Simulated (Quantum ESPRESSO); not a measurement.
# BaO (Fm-3m) in Quantum ESPRESSO: notebook, part 2 of 3

Quantum ESPRESSO 7.5.

## Step 3: Dielectric tensor, WC

Input file pw.in:

```
&CONTROL
  calculation = 'scf'
  prefix = 'pwscf'
  outdir = './tmp'
  pseudo_dir = './pseudo'
  tprnfor = .true.
  tstress = .true.
  disk_io = 'low'
/
&SYSTEM
  ibrav = 0
  nat = 2
  ntyp = 2
  ecutwfc = 84
  nbnd = 14
  input_dft = 'wc'
  occupations = 'smearing'
  smearing = 'fd'
  degauss = 0.00367493
/
&ELECTRONS
  conv_thr = 4d-10
  electron_maxstep = 120
  mixing_beta = 0.5
/
ATOMIC_SPECIES
Ba   137.3270 Ba.upf
O     15.9990 O.upf
CELL_PARAMETERS bohr
   0.0000000000    5.1967468427    5.1967468427
   5.1967468427    0.0000000000    5.1967468427
   5.1967468427    5.1967468427    0.0000000000
ATOMIC_POSITIONS bohr
Ba     0.0000000000    0.0000000000    0.0000000000
O      5.1967468427    5.1967468427    5.1967468427
K_POINTS automatic
6 6 6 1 1 1
```

Input file gamma.in:

```
&CONTROL
  calculation = 'bands'
  prefix = 'pwscf'
  outdir = './tmp'
  pseudo_dir = './pseudo'
  disk_io = 'low'
  verbosity = 'high'
/
&SYSTEM
  ibrav = 0
  nat = 2
  ntyp = 2
  ecutwfc = 84
  nbnd = 14
  input_dft = 'wc'
  occupations = 'smearing'
  smearing = 'fd'
  degauss = 0.00367493
/
&ELECTRONS
  conv_thr = 1d-08
  electron_maxstep = 120
  mixing_beta = 0.5
  diago_full_acc = .true.
  startingwfc = 'random'
/
ATOMIC_SPECIES
Ba   137.3270 Ba.upf
O     15.9990 O.upf
CELL_PARAMETERS bohr
   0.0000000000    5.1967468427    5.1967468427
   5.1967468427    0.0000000000    5.1967468427
   5.1967468427    5.1967468427    0.0000000000
ATOMIC_POSITIONS bohr
Ba     0.0000000000    0.0000000000    0.0000000000
O      5.1967468427    5.1967468427    5.1967468427
K_POINTS crystal
1
0.0 0.0 0.0 1
```

Input file scf2.in:

```
&CONTROL
  calculation = 'scf'
  prefix = 'pwscf'
  outdir = './tmp'
  pseudo_dir = './pseudo'
  tprnfor = .true.
  tstress = .true.
  disk_io = 'low'
/
&SYSTEM
  ibrav = 0
  nat = 2
  ntyp = 2
  ecutwfc = 84
  nbnd = 14
  input_dft = 'wc'
  occupations = 'fixed'
/
&ELECTRONS
  conv_thr = 1d-13
  electron_maxstep = 120
  mixing_beta = 0.5
  startingpot = 'file'
/
ATOMIC_SPECIES
Ba   137.3270 Ba.upf
O     15.9990 O.upf
CELL_PARAMETERS bohr
   0.0000000000    5.1967468427    5.1967468427
   5.1967468427    0.0000000000    5.1967468427
   5.1967468427    5.1967468427    0.0000000000
ATOMIC_POSITIONS bohr
Ba     0.0000000000    0.0000000000    0.0000000000
O      5.1967468427    5.1967468427    5.1967468427
K_POINTS automatic
6 6 6 1 1 1
```

Input file ph.in:

```
dielectric of BaO
&INPUTPH
  prefix = 'pwscf'
  outdir = './tmp'
  tr2_ph = 1d-18
  fildyn = 'dyn'
  niter_ph = 90
  alpha_mix(1) = 0.7
  epsil = .true.
  trans = .false.
  zeu = .true.
/
0.0000000000 0.0000000000 0.0000000000
```

Potentials or basis: PseudoDojo 0.4.1 SR PBE standard.

Command:

```console
$ OMP_NUM_THREADS=1 pw.x -in pw.in > pw.out
$ OMP_NUM_THREADS=1 pw.x -in gamma.in > gamma.out
$ OMP_NUM_THREADS=1 pw.x -in scf2.in > scf2.out
$ OMP_NUM_THREADS=1 ph.x -in ph.in > ph.out
```

pw.out:

```text
This program is part of the open-source Quantum ESPRESSO suite
     for quantum simulation of materials; please cite
         "P. Giannozzi et al., J. Phys.:Condens. Matter 21 395502 (2009);
         "P. Giannozzi et al., J. Phys.:Condens. Matter 29 465901 (2017);
         "P. Giannozzi et al., J. Chem. Phys. 152 154105 (2020);
     in publications or presentations arising from this work. More details at

     IMPORTANT: XC functional enforced from input :
     Exchange-correlation= WC
                           (   1   4  11   4   0   0   0)
     Any further DFT definition will be discarded
     Please, verify this is what you really want

     Message from routine setup:
     using ibrav=0 with symmetry is DISCOURAGED, use correct ibrav instead

     G-vector sticks info
     --------------------
     sticks:   dense  smooth     PW     G-vecs:    dense   smooth      PW
     Sum        1261    1261    367                29123    29123    4693

[... 262 lines left out ...]

          k =-0.5303 0.1768-0.0589 (  3641 PWs)   bands (ev):

   -16.6254  -6.6506  -2.4520  -2.0905  -1.7384   7.8187   8.0661   8.3648
    11.7075  15.2051  16.0732  17.3399  18.1606  19.7328

          k =-0.4125 0.0589 0.0589 (  3629 PWs)   bands (ev):
[... 51 lines left out ...]
   -16.6358  -6.9107  -2.0632  -1.7118  -1.6295   7.0389   7.3728   7.7751
    13.6634  14.6778  16.1704  16.9975  19.0534  20.1142

     the Fermi energy is     9.7653 ev

!    total energy              =     -89.34016995 Ry
     estimated scf accuracy    <          1.6E-11 Ry
     smearing contrib. (-TS)   =      -0.00000000 Ry
     internal energy E=F+TS    =     -89.34016995 Ry

     The total energy is F=E-TS. E is the sum of the following terms:
     one-electron contribution =      -9.20416630 Ry
     hartree contribution      =      14.14201388 Ry
     xc contribution           =     -21.70288437 Ry
     ewald contribution        =     -72.57513316 Ry

     convergence has been achieved in  11 iterations

     Forces acting on atoms (cartesian axes, Ry/au):

     atom    1 type  1   force =     0.00000000    0.00000000    0.00000000
     atom    2 type  2   force =     0.00000000    0.00000000    0.00000000

     Total force =     0.000000     Total SCF correction =     0.000000

     Computing stress (Cartesian axis) and pressure

          total   stress  (Ry/bohr**3)                   (kbar)     P=        5.02
   0.00003411   0.00000000   0.00000000            5.02        0.00        0.00
   0.00000000   0.00003411   0.00000000            0.00        5.02        0.00
   0.00000000   0.00000000   0.00003411            0.00        0.00        5.02

=------------------------------------------------------------------------------=
   JOB DONE.
=------------------------------------------------------------------------------=
```

scf2.out:

```text
This program is part of the open-source Quantum ESPRESSO suite
     for quantum simulation of materials; please cite
         "P. Giannozzi et al., J. Phys.:Condens. Matter 21 395502 (2009);
         "P. Giannozzi et al., J. Phys.:Condens. Matter 29 465901 (2017);
         "P. Giannozzi et al., J. Chem. Phys. 152 154105 (2020);
[... 310 lines left out ...]
  -0.00000000   0.00003413   0.00000000           -0.00        5.02        0.00
  -0.00000000   0.00000000   0.00003413           -0.00        0.00        5.02

=------------------------------------------------------------------------------=
   JOB DONE.
=------------------------------------------------------------------------------=
```

Run time: 3.6 min. Hardware: 1 thread of AMD EPYC 7R43 (Zen 3), shared host; peak memory 0.08 GiB.

What came out:

| Item | Value |
| --- | --- |
| Free energy | -1215.5349 eV |
| Pressure | 0.5 GPa |
| Electronic dielectric tensor (diagonal) | 4.34 |
| Born charges (mean of the diagonal) | Ba +2.78; O -2.78 e |

Levels at points of the mesh, in eV from the valence-band top:
```tsv
k point	band 5	band 6	band 7	band 8	band 9	band 10	band 11	band 12
(0.08, 0.08, 0.08)	-10.13	-0.52	-0.45	-0.45	3.88	4.64	4.87	4.87
```

Electronic dielectric tensor:
```
4.34 0.00 0.00
0.00 4.34 0.00
0.00 0.00 4.34
```

Born effective charge tensors (e):
atom 1, Ba
```
2.78 0.00 0.00
0.00 2.78 0.00
0.00 0.00 2.78
```
atom 2, O
```
-2.78  0.00  0.00
 0.00 -2.78  0.00
 0.00  0.00 -2.78
```

Caveat: the potentials were made for another functional, which shifts forces and pressure; this release of the barium file is off. The run has no spin-orbit coupling, so splittings on Ba are missing.

## Step 4: Dielectric tensor, BLYP

pw.in: that of step 3 with these lines changed.

```diff
@@ -15,3 +15,3 @@
   nbnd = 14
-  input_dft = 'wc'
+  input_dft = 'blyp'
   occupations = 'smearing'
```

gamma.in: that of step 3 with these lines changed.

```diff
@@ -14,3 +14,3 @@
   nbnd = 14
-  input_dft = 'wc'
+  input_dft = 'blyp'
   occupations = 'smearing'
```

scf2.in: that of step 3 with these lines changed.

```diff
@@ -15,3 +15,3 @@
   nbnd = 14
-  input_dft = 'wc'
+  input_dft = 'blyp'
   occupations = 'fixed'
```

ph.in is that of step 3.

Potentials or basis: PseudoDojo 0.4.1 SR PBE standard.

Command:

```console
$ OMP_NUM_THREADS=1 pw.x -in pw.in > pw.out
$ OMP_NUM_THREADS=1 pw.x -in gamma.in > gamma.out
$ OMP_NUM_THREADS=1 pw.x -in scf2.in > scf2.out
$ OMP_NUM_THREADS=1 ph.x -in ph.in > ph.out
```

pw.out:

```text
This program is part of the open-source Quantum ESPRESSO suite
     for quantum simulation of materials; please cite
         "P. Giannozzi et al., J. Phys.:Condens. Matter 21 395502 (2009);
         "P. Giannozzi et al., J. Phys.:Condens. Matter 29 465901 (2017);
         "P. Giannozzi et al., J. Chem. Phys. 152 154105 (2020);
     in publications or presentations arising from this work. More details at

     IMPORTANT: XC functional enforced from input :
     Exchange-correlation= BLYP
                           (   1   3   1   3   0   0   0)
     Any further DFT definition will be discarded
     Please, verify this is what you really want

     Message from routine setup:
     using ibrav=0 with symmetry is DISCOURAGED, use correct ibrav instead

     G-vector sticks info
     --------------------
     sticks:   dense  smooth     PW     G-vecs:    dense   smooth      PW
     Sum        1261    1261    367                29123    29123    4693

     Using Slab Decomposition

     bravais-lattice index     =            0
     lattice parameter (alat)  =       7.3493  a.u.
     unit-cell volume          =     280.6885 (a.u.)^3
     number of atoms/cell      =            2
     number of atomic types    =            2
     number of electrons       =        16.00
     number of Kohn-Sham states=           14
     kinetic-energy cutoff     =      84.0000  Ry
     charge density cutoff     =     336.0000  Ry
     scf convergence threshold =      4.0E-10
     mixing beta               =       0.5000
     number of iterations used =            8  plain     mixing
     Exchange-correlation= BLYP
                           (   1   3   1   3   0   0   0)

     celldm(1)=   7.349310  celldm(2)=   0.000000  celldm(3)=   0.000000
     celldm(4)=   0.000000  celldm(5)=   0.000000  celldm(6)=   0.000000

[... 8 lines left out ...]
               b(3) = (  0.707107  0.707107 -0.707107 )

     PseudoPot. # 1 for Ba read from file:
     Ba.upf
     Pseudo is Norm-conserving + core correction, Zval = 10.0
     Generated using ONCVPSP code by D. R. Hamann
     Using radial grid of 1958 points,  6 beta functions with:
                l(1) =   0
                l(2) =   0
                l(3) =   1
                l(4) =   1
                l(5) =   2
                l(6) =   2

     PseudoPot. # 2 for O  read from file:
     O.upf
     Pseudo is Norm-conserving + core correction, Zval =  6.0
     Generated using ONCVPSP code by D. R. Hamann
     Using radial grid of  936 points,  5 beta functions with:
                l(1) =   0
                l(2) =   0
                l(3) =   1
                l(4) =   1
                l(5) =   2

     atomic species   valence    mass     pseudopotential
     Ba               10.00   137.32700     Ba( 1.00)
     O                 6.00    15.99900     O ( 1.00)

     48 Sym. Ops., with inversion, found

   Cartesian axes

     site n.     atom                  positions (alat units)
         1        Ba     tau(   1) = (   0.0000000   0.0000000   0.0000000  )
         2        O      tau(   2) = (   0.7071068   0.7071068   0.7071068  )

     number of k points=    28  Fermi-Dirac smearing, width (Ry)=  0.0037
                       cart. coord. in units 2pi/alat
        k(    1) = (   0.0589256   0.0589256   0.0589256), wk =   0.0185185
        k(    2) = (   0.1767767   0.1767767  -0.0589256), wk =   0.0555556
        k(    3) = (   0.2946278   0.2946278  -0.1767767), wk =   0.0555556
        k(    4) = (  -0.2946278  -0.2946278   0.4124790), wk =   0.0555556
        k(    5) = (  -0.1767767  -0.1767767   0.2946278), wk =   0.0555556
        k(    6) = (  -0.0589256  -0.0589256   0.1767767), wk =   0.0555556
[... 20 lines left out ...]
        k(   27) = (   0.2946278   0.2946278   0.2946278), wk =   0.0185185
        k(   28) = (  -0.2946278  -0.2946278   0.8838835), wk =   0.0555556

     Dense  grid:    29123 G-vectors     FFT dimensions: (  45,  45,  45)

     Initial potential from superposition of free atoms

     starting charge      15.9834, renormalised to      16.0000
     Starting wfcs are    9 randomized atomic wfcs +    5 random wfcs

     Self-consistent Calculation

     iteration #  1     ecut=    84.00 Ry     beta= 0.50
     Davidson diagonalization with overlap
     ethr =  1.00E-02,  avg # of iterations =  6.7

     total energy              =     -88.96067760 Ry
     estimated scf accuracy    <       0.77631289 Ry
[... 8 lines left out ...]
     iteration #  3     ecut=    84.00 Ry     beta= 0.50
     Davidson diagonalization with overlap
     ethr =  4.85E-03,  avg # of iterations =  1.9

     negative rho (up, down):  7.784E-07 0.000E+00

     total energy              =     -89.25176411 Ry
     estimated scf accuracy    <       0.02571790 Ry

     iteration #  4     ecut=    84.00 Ry     beta= 0.50
     Davidson diagonalization with overlap
     ethr =  1.61E-04,  avg # of iterations =  2.5
[... 53 lines left out ...]
     iteration # 12     ecut=    84.00 Ry     beta= 0.50
     Davidson diagonalization with overlap
     ethr =  2.56E-11,  avg # of iterations =  1.9

     End of self-consistent calculation

          k = 0.0589 0.0589 0.0589 (  3668 PWs)   bands (ev):

   -16.5643  -5.7299  -1.0430  -1.0358  -1.0358   8.7699   8.8290   8.8290
    13.5234  14.0275  14.2263  14.2263  16.6080  16.6080

          k = 0.1768 0.1768-0.0589 (  3665 PWs)   bands (ev):

   -16.4814  -5.9588  -1.2075  -1.0651  -1.0314   8.1330   8.3269   8.7808
    13.7537  14.6227  14.6666  15.3262  17.3138  17.6314

          k = 0.2946 0.2946-0.1768 (  3657 PWs)   bands (ev):

   -16.3490  -6.3080  -1.3305  -1.1600  -1.1069   7.5808   7.8979   8.2503
    14.1185  15.8837  15.9360  17.0688  19.0058  19.1406

          k =-0.2946-0.2946 0.4125 (  3660 PWs)   bands (ev):
[... 16 lines left out ...]
   -16.4444  -5.9809  -1.2577  -1.2529  -1.1213   7.8976   8.7963   8.8320
    12.8850  14.7156  15.7317  15.7492  17.1624  18.2046

          k = 0.4125 0.1768-0.0589 (  3642 PWs)   bands (ev):

   -16.3380  -6.1415  -1.5224  -1.4787  -1.2353   8.0217   8.3244   8.8506
    12.8798  15.5943  16.7101  16.7462  18.3537  19.3301

          k =-0.1768-0.4125 0.5303 (  3647 PWs)   bands (ev):
[... 6 lines left out ...]
   -16.3069  -6.2450  -1.7122  -1.3876  -1.1193   7.7718   8.0190   8.8560
    13.8447  15.3850  16.5026  16.8457  19.0439  20.6343

          k = 0.0589-0.1768 0.2946 (  3649 PWs)   bands (ev):

   -16.4144  -6.0886  -1.3563  -1.1482  -1.1058   7.8266   8.2630   8.7887
    13.3874  15.0957  15.5262  16.1351  17.8500  18.4512

          k = 0.5303 0.0589 0.0589 (  3643 PWs)   bands (ev):
[... 6 lines left out ...]
   -16.2357  -6.0154  -2.3763  -1.7398  -1.3739   8.4978   9.0036   9.1940
    12.2892  16.1004  16.5119  18.6535  18.9637  21.3634

          k = 0.0589-0.4125 0.5303 (  3643 PWs)   bands (ev):

   -16.2473  -6.1921  -2.0914  -1.6492  -1.1866   7.9334   8.4792   9.0231
    13.9045  14.9335  16.8921  17.6924  19.2948  20.9639

          k = 0.1768-0.2946 0.4125 (  3649 PWs)   bands (ev):

   -16.3040  -6.3397  -1.4665  -1.3495  -1.1502   7.6667   7.9588   8.3080
    14.1290  15.6230  16.6672  17.5360  19.3769  20.1827

          k =-0.6482 0.0589 0.0589 (  3643 PWs)   bands (ev):

   -16.2383  -5.9211  -2.4813  -1.6112  -1.6074   9.0224   9.0562   9.2636
    11.6295  15.6817  17.9300  18.4000  18.9587  20.1487

          k =-0.5303 0.1768-0.0589 (  3641 PWs)   bands (ev):

   -16.2728  -6.0942  -1.9957  -1.6614  -1.3234   8.4134   8.6462   8.9395
    12.4926  15.9882  16.7120  17.8977  18.7242  20.4412

          k =-0.4125 0.0589 0.0589 (  3629 PWs)   bands (ev):

   -16.3569  -6.0409  -1.5316  -1.4100  -1.4060   8.1104   8.8628   8.8989
    12.2819  15.3104  16.8630  16.9044  17.7009  18.7155

          k = 0.1768 0.1768 0.1768 (  3660 PWs)   bands (ev):
[... 31 lines left out ...]
   -16.2332  -6.1033  -2.1868  -1.9543  -1.1351   8.0057   9.0140   9.0920
    13.4335  14.8891  16.4652  18.7767  19.2474  21.2942

          k =-0.7660 0.1768 0.1768 (  3651 PWs)   bands (ev):

   -16.2392  -6.1084  -2.2746  -1.4909  -1.4623   8.3748   8.5478   9.1241
    12.8874  16.0530  16.6049  17.9287  19.0752  21.2040

          k = 0.2946 0.2946 0.2946 (  3639 PWs)   bands (ev):
[... 6 lines left out ...]
   -16.2830  -6.3536  -1.6269  -1.2804  -1.2262   7.6793   7.9707   8.3670
    14.4086  15.4236  16.7575  17.7047  19.6078  20.8217

     the Fermi energy is    10.3067 ev

!    total energy              =     -89.25980626 Ry
     estimated scf accuracy    <          2.4E-10 Ry
     smearing contrib. (-TS)   =      -0.00000000 Ry
     internal energy E=F+TS    =     -89.25980626 Ry

     The total energy is F=E-TS. E is the sum of the following terms:
     one-electron contribution =      -9.38693971 Ry
     hartree contribution      =      14.39492585 Ry
     xc contribution           =     -21.69265923 Ry
     ewald contribution        =     -72.57513316 Ry

     convergence has been achieved in  12 iterations

     Forces acting on atoms (cartesian axes, Ry/au):

     atom    1 type  1   force =    -0.00000000   -0.00000000    0.00000000
     atom    2 type  2   force =     0.00000000    0.00000000   -0.00000000

     Total force =     0.000000     Total SCF correction =     0.000000

     Computing stress (Cartesian axis) and pressure

          total   stress  (Ry/bohr**3)                   (kbar)     P=       71.62
   0.00048690   0.00000000   0.00000000           71.62        0.00        0.00
   0.00000000   0.00048690  -0.00000000            0.00       71.62       -0.00
   0.00000000  -0.00000000   0.00048690            0.00       -0.00       71.62

=------------------------------------------------------------------------------=
   JOB DONE.
=------------------------------------------------------------------------------=
```

It took 3.7 min on 1 thread of AMD EPYC 7R43 (Zen 3), shared host; peak memory 0.08 GiB.

What came out:

| Quantity | Value |
| --- | --- |
| Free energy | -1214.4415 eV |
| Pressure | 7.2 GPa |
| Electronic dielectric tensor (diagonal) | 4.11 |
| Born charges (mean of the diagonal) | Ba +2.76; O -2.76 e |

Electronic dielectric tensor:
```
4.11 0.00 0.00
0.00 4.11 0.00
0.00 0.00 4.11
```

Born effective charge tensors (e):
atom 1, Ba
```
2.76 0.00 0.00
0.00 2.76 0.00
0.00 0.00 2.76
```
atom 2, O
```
-2.76  0.00  0.00
 0.00 -2.76  0.00
 0.00  0.00 -2.76
```

Caveat: the potentials were made for another functional, which shifts forces and pressure; this release of the barium file is off; the cell is more than 3 GPa from zero pressure, which shifts response properties. The run has no spin-orbit coupling, so splittings on Ba are missing.

(Continued in part 3 of 3.)
